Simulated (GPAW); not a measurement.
# CdSe (Cadmoselite) (P6_3mc) in GPAW: a series of runs

The runs below take CdSe (Cadmoselite) through dielectric tensor, equation of state, band structure, with PBE, BEEF-vdW, SCAN, vdW-DF-cx.

All numbers are computed with GPAW 26.7.0; they aren't measurements. Logs are shortened: lines on timing, memory, paths and dates and some standing lists are left out, and cuts for length are marked. The log counts tension as positive stress, the text compression.

**The experiment to reproduce.**

A printed reference work, data compilation reports, for a bulk crystal of CdSe at 2 K: band gap 1.841 eV.

The results are compared with them further down.

### 1 The crystal as given

The structure is hexagonal, space group P6_3mc (No. 186). Conventional cell: a = 4.300 Å, b = 4.300 Å, c = 7.020 Å, α = 90.00°, β = 90.00°, γ = 120.00°. Around Cd (site symmetry 3m) lie 4 Se at 2.61 to 2.70 Å. Se (site symmetry 3m) has 4 Cd at 2.61 to 2.70 Å as nearest neighbours.

### 2 Dielectric tensor, PBE

File run.py:

```python
import numpy as np
from ase import Atoms
from ase.dft.bandgap import bandgap
from ase.io import write
from gpaw import GPAW, PW
from gpaw.response.df import DielectricFunction

atoms = Atoms(['Cd', 'Cd', 'Se', 'Se'],
              cell=[[4.3, 0.0, 0.0],
                    [-2.15, 3.7239092363, 0.0],
                    [0.0, 0.0, 7.02]],
              scaled_positions=[[0.6666666667, 0.3333333333, 0.5],
                                [0.3333333333, 0.6666666667, 0.0],
                                [0.6666666667, 0.3333333333, 0.885],
                                [0.3333333333, 0.6666666667, 0.385]],
              pbc=True)

calc = GPAW(mode=PW(450),
            xc='PBE',
            kpts={'size': (6, 6, 3), 'gamma': True},
            occupations={'name': 'fermi-dirac', 'width': 0.001},
            nbands=31,
            convergence={'density': 1e-06},
            maxiter=150,
            txt='gpaw.txt')
atoms.calc = calc
energy = atoms.get_potential_energy()
calc.write('gs.gpw')
write('result.traj', atoms)
print(f'Energy: {energy:.6f} eV')
print('Fermi level:', round(calc.get_fermi_level(), 4), 'eV')
print(f'Gap: {bandgap(calc)[0]:.4f} eV, direct: {bandgap(calc, direct=True)[0]:.4f} eV')

for size in [(10, 10, 6), (14, 14, 8)]:
    name = 'x'.join(str(n) for n in size)
    dense = calc.fixed_density(kpts={'size': size, 'gamma': True},
                               nbands=64, convergence={'bands': 58, 'eigenstates': 1e-7},
                               update_fermi_level=True, txt=f'dense-{name}.txt')
    dense.write(f'{name}.gpw', mode='all')
    df = DielectricFunction(f'{name}.gpw', frequencies=np.array([0.0]), hilbert=False, eta=0.001,
                            ecut=80, nbands=58, intraband=False, txt=f'df-{name}.txt')
    for xc in ['RPA', 'LR0.3', 'ALDA_X']:
        for direction in ['x', 'y', 'z', [0, 1, 1], [1, 0, 1], [1, 1, 0]]:
            e0, e = df.get_macroscopic_dielectric_constant(xc=xc, direction=direction)
            print(f'{name} {xc} {direction}: {e0:.4f} without, {e:.4f} with local fields')
```

Potentials or basis: GPAW PAW data sets (gpaw-data 1.2.1), pw.

The run is started by

```sh
OMP_NUM_THREADS=1 python run.py
```

gpaw.txt:

```text
__  _  _
 | _ |_)|_||  |
 |__||  | ||/\| - 26.7.0

Input parameters:
  mode=PW(ecut=450.00000000000006),
  convergence={'density': 1e-06},
  kpts=MonkhorstPack(size=(6, 6, 3), gamma=True),
  maxiter=150,
  nbands=31,
  occupations=Occupations(name='fermi-dirac', width=0.001),
  xc=XC(name='PBE')

Diagonalizing LCAO Hamiltonian
Converting LCAO to pw mode

            Se

        Se  Cd

        Cd

Atoms  # Å, Bohr magnetons
|   | symbol |         x |        y |        z |    initial magnetic moments |
|---|--------|-----------|----------|----------|-----------------------------|
| 0 |     Cd |  2.150000 | 1.241303 | 3.510000 | ( 0.0000,  0.0000,  0.0000) |
| 1 |     Cd | -0.000000 | 2.482606 | 0.000000 | ( 0.0000,  0.0000,  0.0000) |
| 2 |     Se |  2.150000 | 1.241303 | 6.212700 | ( 0.0000,  0.0000,  0.0000) |
| 3 |     Se | -0.000000 | 2.482606 | 2.702700 | ( 0.0000,  0.0000,  0.0000) |

Unit cell  # Å
| periodic |         x |        y |        z |  lengths |     angles |
|----------|-----------|----------|----------|----------|------------|
|      yes |  4.300000 | 0.000000 | 0.000000 | 4.300000 |  90.000000 |
|      yes | -2.150000 | 3.723909 | 0.000000 | 4.300000 |  90.000000 |
|      yes |  0.000000 | 0.000000 | 7.020000 | 7.020000 | 120.000000 |

Number of symmetries: 6
Symmetry operations  # r_c * U_cc + t_c -> r_c
|   | kind |            matrix            |
|---|------|------------------------------|
| 0 |  σ   |  1, 1, 0,  0,-1, 0,  0, 0, 1 |
| 1 |  E   |  1, 0, 0,  0, 1, 0,  0, 0, 1 |
| 2 |  C3  |  0, 1, 0, -1,-1, 0,  0, 0, 1 |
| 3 |  σ   |  0,-1, 0, -1, 0, 0,  0, 0, 1 |
| 4 |  σ   | -1, 0, 0,  1, 1, 0,  0, 0, 1 |
| 5 |  C3  | -1,-1, 0,  1, 0, 0,  0, 0, 1 |

BZ-sampling:
  Number of BZ points: 108
  Number of IBZ points: 17

  Monkhorst-Pack size: [6, 6, 3]
  Monkhorst-Pack shift: [0.08333333333333333, 0.08333333333333333, 0.0]

K-points  # in reciprocal-cell coordinates
|     |                                coordinates |     weight |
|-----|--------------------------------------------|------------|
|   0 | (  0.00000000,   0.00000000,   0.00000000) | 0.00925926 |
|   1 | (  0.00000000,   0.00000000,   0.33333333) | 0.01851852 |
|   2 | (  0.16666667,   0.00000000,  -0.33333333) | 0.05555556 |
|   3 | (  0.16666667,   0.00000000,   0.00000000) | 0.05555556 |
|   4 | (  0.16666667,   0.00000000,   0.33333333) | 0.05555556 |
|   5 | (  0.33333333,  -0.16666667,   0.00000000) | 0.05555556 |
|   6 | (  0.33333333,  -0.16666667,   0.33333333) | 0.11111111 |
|   7 | (  0.33333333,   0.00000000,  -0.33333333) | 0.05555556 |
|   8 | (  0.33333333,   0.00000000,   0.00000000) | 0.05555556 |
|   9 | (  0.33333333,   0.00000000,   0.33333333) | 0.05555556 |
| ... |                                            |            |
|  16 | (  0.50000000,   0.50000000,   0.33333333) | 0.05555556 |

Plane wave coefficients: 2448
Cutoff: 450.00000000000006 eV

Spin-components: 1 (collinear spins)
Bands:           31
Projectors:      22
Spin-degeneracy: 2
Datatype:        complex128

Parallelization:
  kpt:    1
  domain: 1
  band:   1

Density:
  Valence electrons: 36.0
  Components: 1
  Grid points: [24 24 35]
  Charge: 0.0  # |e|

Potential:
  Grid points: [24 24 35]

species:
  Cd:
    name:    Cadmium
    Z:       48.0
    valence: 12
    core:    36
    charge:  0.0  # [|e|]
    compensation charges:
      type: gauss
      rc: 0.38  # [Å]
      lmax: 2
    cutoffs:
      filter: 2.12  # [Å]
      core: 2.62  # [Å]
    projectors
    | kind |    occ | energy [eV] | rcut [Å] |
    |------|--------|-------------|----------|
    |   5s |  2.000 |      -5.655 |    1.191 |
    |   5p |  0.000 |      -1.186 |    1.228 |
    |   4d | 10.000 |     -11.739 |    1.164 |
    |    s |        |      21.556 |    1.191 |
    |    p |        |      26.026 |    1.228 |
    |    d |        |      15.473 |    1.164 |

    Using partial waves for Cd as LCAO basis

  Se:
    name:    Selenium
    Z:       34.0
    valence: 6
    core:    28
    charge:  0.0  # [|e|]
    compensation charges:
      type: gauss
      rc: 0.27  # [Å]
      lmax: 2
    cutoffs:
      filter: 1.77  # [Å]
      core: 2.67  # [Å]
    projectors
    | kind |    occ | energy [eV] | rcut [Å] |
    |------|--------|-------------|----------|
    |   4s |  2.000 |     -17.277 |    0.847 |
    |   4p |  4.000 |      -6.512 |    1.005 |
    |    s |        |       9.935 |    0.847 |
    |    p |        |      20.699 |    1.005 |
    |    d |        |       0.000 |    0.847 |

    Using partial waves for Se as LCAO basis

Reference energy: -436553.300934  # eV

eigensolver:
  PPCG
  Converge bands: occupied
  niter=2

density mixing:
  MSR1-Mixer
  Pratt-step length: 0.05
  Maximum mixing coefficient: 0.75
  Old densities: 10
  SVD Regularization: 0.005
  Good broyden scale: 1.0
  Trust region scale: 1.0
  Backstep threshold: 4.0
  History deletion threshold: 6.0
  Fourier metric: weight=20.0, sigma=0.015

occupation numbers:
  Fermi-Dirac:
    width: 0.0010  # eV

poisson solver:
  ecut: 3600.0000000000005  # eV

xc functional:
  name: PBE with 2 nearest neighbor stencil

convergence criteria:
- Maximum integral of absolute [dens]ity change: 1e-06 electrons / valence electron
- Maximum [total energy] change in last 3 cyles: 0.0005 eV / valence electron
- Maximum integral of absolute [eigenst]ate change: 4e-08 eV^2 / valence electron
maximum number of iterations: 150

SCF iterations
|iter     | |      energy | eigst |  dens |
|---------|-|-------------|-------|-------|
|iter:   1| |  -11.942041 | -0.68 |       |
|iter:   2| |  -11.789071 | -2.54 | -1.17 |
|iter:   3| |  -11.237050 | -1.52 | -1.22 |
|iter:   4| |  -11.234647 | -3.36 | -1.80 |
|iter:   5| |  -11.234001c| -3.79 | -2.25 |
|iter:   6| |  -11.234065c| -5.19 | -2.95 |
|iter:   7| |  -11.234072c| -6.52 | -3.53 |
|iter:   8| |  -11.234072c| -7.63c| -4.52 |
|iter:   9| |  -11.234072c| -7.80c| -4.83 |
|iter:  10| |  -11.234072c| -8.12c| -5.19 |
|iter:  11| |  -11.234072c| -8.84c| -5.96 |
|iter:  12| |  -11.234072c| -9.46c| -6.31c|

Converged in 12 steps
Energy contributions relative to reference atoms: (reference = -436553.300934)

Energy contributions:
  Kinetic:          41.418697
  Coulomb:         -37.243859
  Zero:              0.117367
  External:          0.000000
  Xc:              -15.526277
  Entropy:          -0.000000
  Spinorbit:         0.000000
  ----------------------------
  Free energy:     -11.234072
  Extrapolated:    -11.234072

dipole moment: (0.000015, 0.000005, -18.303301)  # |e|*Ang

Fermi level: 3.725
Eigenvalues  # (at kpt = [0.000, 0.000, 0.000])
| band index |      eig [eV] | occ [0-2] |
|------------|---------------|-----------|
|          0 |        -8.963 |     2.000 |
|        ... |               |           |
|         10 |        -3.833 |     2.000 |
|         11 |        -3.551 |     2.000 |
|         12 |        -0.618 |     2.000 |
|         13 |         2.908 |     2.000 |
|         14 |         2.908 |     2.000 |
|         15 |         3.619 |     2.000 |
[... 8 lines left out ...]
|         24 |        10.606 |     0.000 |
|         25 |        11.333 |     0.000 |
|        ... |               |           |
|         30 |        14.640 |     0.000 |

Gap: 0.695 eV
Transition (v -> c):
  (s=0, k=0, n=17, [0.00, 0.00, 0.00]) -> (s=0, k=0, n=18, [0.00, 0.00, 0.00])
No difference between direct/indirect transitions
# Writing to gs.gpw (mode='')
```

It took 14 min on 1 thread of Intel Xeon 6975P-C (Granite Rapids), shared host; peak memory 2.4 GiB.

Results:

* Free energy: -11.2341 eV
* Band gap on the k mesh: 0.70 eV, direct
* Electronic dielectric tensor (diagonal): 7.12, 7.12, 7.15

Electronic dielectric tensor:
```
7.12 0.00 0.00
0.00 7.12 0.00
0.00 0.00 7.15
```

Caveat: the dielectric constant isn't converged in the k mesh; the gap is small at this level, which inflates the dielectric constant; the long-wavelength limit can be off by several per cent where d states take part.

### 3 Equation of state, BEEF-vdW

File run.py:

```python
from ase import Atoms
from ase.eos import EquationOfState
from ase.io import Trajectory
from ase.units import GPa
from gpaw import GPAW, PW

atoms = Atoms(['Cd', 'Cd', 'Se', 'Se'],
              cell=[[4.3, 0.0, 0.0],
                    [-2.15, 3.7239092363, 0.0],
                    [0.0, 0.0, 7.02]],
              scaled_positions=[[0.6666666667, 0.3333333333, 0.5],
                                [0.3333333333, 0.6666666667, 0.0],
                                [0.6666666667, 0.3333333333, 0.885],
                                [0.3333333333, 0.6666666667, 0.385]],
              pbc=True)

traj = Trajectory('eos.traj', 'w')
volumes, energies = [], []
for x in [0.94, 0.96, 0.98, 1.0, 1.02, 1.04, 1.06]:
    a = atoms.copy()
    a.set_cell(atoms.cell * x**(1 / 3), scale_atoms=True)
    calc = GPAW(mode=PW(600),
                xc={'name': 'BEEF-vdW', 'backend': 'libvdwxc'},
                kpts={'size': (5, 5, 3), 'gamma': True},
                occupations={'name': 'fermi-dirac', 'width': 0.05},
                nbands=31,
                convergence={'density': 1e-05, 'energy': 1e-05},
                maxiter=150,
                txt=f'eos-{x:.2f}.txt')
    a.calc = calc
    energies.append(a.get_potential_energy(force_consistent=True))
    volumes.append(a.get_volume())
    calc.write(f'eos-{x:.2f}.gpw')
    traj.write(a)
    print(f'{x:.2f} {volumes[-1]:10.4f} A^3 {energies[-1]:14.6f} eV', flush=True)

v0, e0, B = EquationOfState(volumes, energies, eos='birchmurnaghan').fit()
print(f'V0 = {v0:.4f} A^3, E0 = {e0:.6f} eV, B0 = {B / GPa:.2f} GPa')
```

Potentials or basis: GPAW PAW data sets (gpaw-data 1.2.1), pw.

The run is started by

```sh
OMP_NUM_THREADS=1 python run.py
```

Run time: 2.3 min. Hardware: 1 thread of Intel Xeon Platinum 8488C (Sapphire Rapids), shared host; peak memory 0.46 GiB.

The run converged. Its results:

```yaml
Equilibrium_volume: "30.73 Å³/atom (rough: see the caveat)"
Bulk_modulus_at_fixed_shape_and_positions: 39 GPa (rough)
```

Energy against volume, from the lowest point:
| volume (Å³/atom) | energy (meV/atom) |
| --- | --- |
| 26.416 | 96.78 |
| 26.978 | 69.18 |
| 27.540 | 46.79 |
| 28.102 | 29.18 |
| 28.665 | 15.83 |
| 29.227 | 6.21 |
| 29.789 | 0.00 |

Caveat: the minimum lies near or beyond the end of the volumes run; the cell was scaled at fixed shape and fractional positions, which overstates the stiffness of a crystal with free parameters, most of all of layers and chains; the PAW data sets were made with another functional, which shifts forces and pressure a little.

### 4 Equation of state, PBE

File run.py:

```python
from ase.eos import EquationOfState
from ase.io import Trajectory, read
from ase.units import GPa
from gpaw import GPAW, PW, setup_paths

setup_paths.insert(0, '.')

atoms = read('CdSe.xyz')

traj = Trajectory('eos.traj', 'w')
volumes, energies = [], []
for x in [0.94, 0.96, 0.98, 1.0, 1.02, 1.04, 1.06]:
    a = atoms.copy()
    a.set_cell(atoms.cell * x**(1 / 3), scale_atoms=True)
    calc = GPAW(mode=PW(1100),
                xc='PBE',
                kpts={'size': (5, 5, 3), 'gamma': True},
                occupations={'name': 'fermi-dirac', 'width': 0.05},
                setups='sg15',
                nbands=-13,
                convergence={'density': 1e-05, 'energy': 1e-05},
                maxiter=150,
                txt=f'eos-{x:.2f}.txt')
    a.calc = calc
    energies.append(a.get_potential_energy(force_consistent=True))
    volumes.append(a.get_volume())
    p = -a.get_stress()[:3].mean() / GPa
    calc.write(f'eos-{x:.2f}.gpw')
    traj.write(a)
    print(f'{x:.2f} {volumes[-1]:10.4f} A^3 {energies[-1]:14.6f} eV {p:9.3f} GPa', flush=True)

v0, e0, B = EquationOfState(volumes, energies, eos='birchmurnaghan').fit()
print(f'V0 = {v0:.4f} A^3, E0 = {e0:.6f} eV, B0 = {B / GPa:.2f} GPa')
```

File CdSe.xyz:

```xyz
4
Lattice="4.3000000000 0.0000000000 0.0000000000 -2.1500000000 3.7239092363 0.0000000000 0.0000000000 0.0000000000 7.0200000000" Properties=species:S:1:pos:R:3 pbc="T T T"
Cd     2.1500000002      1.2413030786      3.5100000000
Cd    -0.0000000002      2.4826061577      0.0000000000
Se     2.1500000002      1.2413030786      6.2127000000
Se    -0.0000000002      2.4826061577      2.7027000000
```

Potentials or basis: SG15 ONCV 1.2, pw.

The run is started by

```sh
OMP_NUM_THREADS=1 python run.py
```

It took 5.8 min on 1 thread of Intel Xeon 6975P-C (Granite Rapids), shared host; peak memory 0.52 GiB.

Results (log left out):

| Quantity | Value |
| --- | --- |
| Equilibrium volume | 29.93 Å³/atom (rough: see the caveat) |
| Bulk modulus at fixed shape and positions | 44 GPa (rough) |

Energy against volume, from the lowest point:
| volume (Å³/atom) | energy (meV/atom) |
| --- | --- |
| 26.416 | 72.48 |
| 26.978 | 49.14 |
| 27.540 | 30.94 |
| 28.102 | 17.38 |
| 28.665 | 8.00 |
| 29.227 | 2.32 |
| 29.789 | 0.00 |

Caveat: the minimum lies near or beyond the end of the volumes run; the cell was scaled at fixed shape and fractional positions, which overstates the stiffness of a crystal with free parameters, most of all of layers and chains.

### 5 Band structure, SCAN, spin-orbit coupling, no magnetisation

File run.py:

```python
import numpy as np
from ase.dft.bandgap import bandgap
from ase.io import read, write
from ase.units import GPa
from gpaw import GPAW, PW
from gpaw.spinorbit import soc_eigenstates

atoms = read('CdSe.xyz')

calc = GPAW(mode=PW(600),
            xc='MGGA_X_SCAN+MGGA_C_SCAN',
            kpts={'size': (5, 5, 3), 'gamma': True},
            occupations={'name': 'fermi-dirac', 'width': 0.05},
            nbands=31,
            convergence={'density': 1e-05, 'energy': 1e-05},
            maxiter=150,
            txt='gpaw.txt')
atoms.calc = calc
energy = atoms.get_potential_energy()
forces = atoms.get_forces()
stress = atoms.get_stress()
calc.write('gs.gpw')
write('result.traj', atoms)
print(f'Energy: {energy:.6f} eV')
print('Forces (eV/A):')
print(forces.round(4))
print('Stress (GPa):', (stress / GPa).round(3))
print('Fermi level:', round(calc.get_fermi_level(), 4), 'eV')
print(f'Gap: {bandgap(calc)[0]:.4f} eV, direct: {bandgap(calc, direct=True)[0]:.4f} eV')

path = atoms.cell.bandpath('GMKGALHA,LM,KH', npoints=80, eps=1e-4)
bs_calc = calc.fixed_density(kpts=path, symmetry='off', nbands=52,
                             convergence={'bands': 'CBM+6.0', 'eigenstates': 1e-6}, txt='bands.txt')
bs = bs_calc.band_structure()
bs.write('bs.json')
print(f'Gap on the path: {bandgap(bs_calc)[0]:.4f} eV')

soc = soc_eigenstates(bs_calc, theta=90, phi=0, ignore_xc_potential=True)
np.savetxt('soc_bands.dat', soc.eigenvalues(), fmt='%.4f')
mesh = soc_eigenstates('gs.gpw', theta=90, phi=0, ignore_xc_potential=True)
np.savetxt('soc_mesh.dat', mesh.eigenvalues(), fmt='%.4f')
print('Fermi level with spin-orbit coupling:', round(mesh.fermi_level, 4), 'eV')
```

CdSe.xyz is that of step 4.

Potentials or basis: GPAW PAW data sets (gpaw-data 1.2.1), pw.

The run is started by

```sh
OMP_NUM_THREADS=1 python run.py
```

It took 3.5 min on 1 thread of Intel Xeon 6975P-C (Granite Rapids), shared host; peak memory 0.72 GiB.

The run converged. Its results:

- Free energy: -90.9704 eV
- Pressure: 1.0 GPa
- Largest force: 0.277 eV/Å
- Band gap on the k mesh: 0.95 eV, direct
- Band gap along the path: 0.95 eV, direct

Forces in eV/Å, atoms in the order of the input:
```
Cd   0.000  0.000  0.277
Cd   0.000  0.000  0.277
Se   0.000  0.000 -0.260
Se   0.000  0.000 -0.260
```

Stress tensor (GPa, compression positive):
```
 1.61  0.00  0.00
 0.00  1.61  0.00
 0.00  0.00 -0.32
```

Levels at the corners of the path, in eV from the valence-band top:
| point | band 34 | band 35 | band 36 | band 37 | band 38 | band 39 |
| --- | --- | --- | --- | --- | --- | --- |
| Γ | -0.01 | 0.00 | 0.00 | 0.95 | 0.95 | 2.37 |
| M | -1.42 | -0.95 | -0.95 | 3.45 | 3.45 | 3.53 |
| K | -1.95 | -1.85 | -1.85 | 4.49 | 4.49 | 4.92 |
| Γ | -0.01 | 0.00 | 0.00 | 0.95 | 0.95 | 2.37 |
| A | -0.38 | -0.38 | -0.38 | 2.57 | 2.57 | 2.57 |
| L | -1.40 | -1.40 | -1.40 | 3.19 | 3.19 | 3.19 |
| H | -1.24 | -1.19 | -1.19 | 4.04 | 4.04 | 4.11 |
| A | -0.38 | -0.38 | -0.38 | 2.57 | 2.57 | 2.57 |
| L | -1.40 | -1.40 | -1.40 | 3.19 | 3.19 | 3.19 |
| M | -1.42 | -0.95 | -0.95 | 3.45 | 3.45 | 3.53 |
| K | -1.95 | -1.85 | -1.85 | 4.49 | 4.49 | 4.92 |
| H | -1.24 | -1.19 | -1.19 | 4.04 | 4.04 | 4.11 |

Caveat: spin-orbit coupling was added after a scalar SCF, so levels and gaps hold it while energy, forces, pressure and moments don't; this program's spin-orbit splittings come out too wide for heavy elements; the PAW data sets were made with another functional, which shifts forces and pressure a little.

(Part 1 of 2 ends here.)
